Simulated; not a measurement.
## Electric field gradients in Sr₂NCl

```
CELL_PARAMETERS angstrom
1.94655 1.12384 7.03882
-1.94655 1.12384 7.03882
0.00000 -2.24768 7.03882
ATOMIC_POSITIONS crystal
Sr 0.76960 0.76960 0.76960
Sr 0.23040 0.23040 0.23040
N 0.50000 0.50000 0.50000
Cl 0.00000 0.00000 0.00000
```

Atoms are numbered in the order listed.

The cell is the one relaxed in the Materials Project (mp-23033), not relaxed further here; entries there can be hypothetical.

Methods: DFT, PBE, all-electron PAW with datasets made for the crystal, scalar-relativistic; DFT, PBE, PAW with the program's default frozen-core files, scalar-relativistic.

For the crystal-made all-electron datasets (AE datasets): a Γ-centred 7×7×7 k mesh, Fermi–Dirac smearing of 0.02 eV, cutoff 260 eV (chosen by the program for this cell), no spin polarisation. PAW takes a cutoff of 420 eV at this cell. The runs share mesh, smearing and spin set-up.

No spin–orbit coupling: at heavy atoms the gradients can be off by tens of per cent for that reason.

Vzz is the principal value of largest size of the traceless field-gradient tensor, in 10²¹ V/m², and η = (Vxx − Vyy)/Vzz with |Vzz| ≥ |Vyy| ≥ |Vxx|.

```json
{"site": "Sr1", "site symmetry": "3m", "Vzz (η), AE datasets": "2.87 (η = 0.00)", "Vzz (η), PAW": "2.92 (η = 0.00)"}
{"site": "N3", "site symmetry": "-3m", "Vzz (η), AE datasets": "0.91 (η = 0.00)", "Vzz (η), PAW": "0.90 (η = 0.00)"}
{"site": "Cl4", "site symmetry": "-3m", "Vzz (η), AE datasets": "1.93 (η = 0.00)", "Vzz (η), PAW": "1.94 (η = 0.00)"}
```

The Cartesian tensor at Sr1 from AE datasets, in 10²¹ V/m²:

```
-1.43  0.00  0.00
 0.00 -1.43  0.00
 0.00  0.00  2.87
```

Task: Taking Q(Sr-87) = 0.305 b, what quadrupole coupling constant follows at Sr1 from AE datasets?

Result: Cq = eQVzz/h = 24.180 MHz × 0.305 × (2.87) = 21.2 MHz.

Task: Taking Q(N-14) = 0.0204 b, what quadrupole coupling constant follows at N3 from AE datasets?

Result: Cq = eQVzz/h = 24.180 MHz × 0.0204 × (0.91) = 0.449 MHz.

Time and hardware: two timed runs behind this (inputs of 4 atoms) took 22 s of wall time each, on one thread (processor not recorded). The program was a development build.
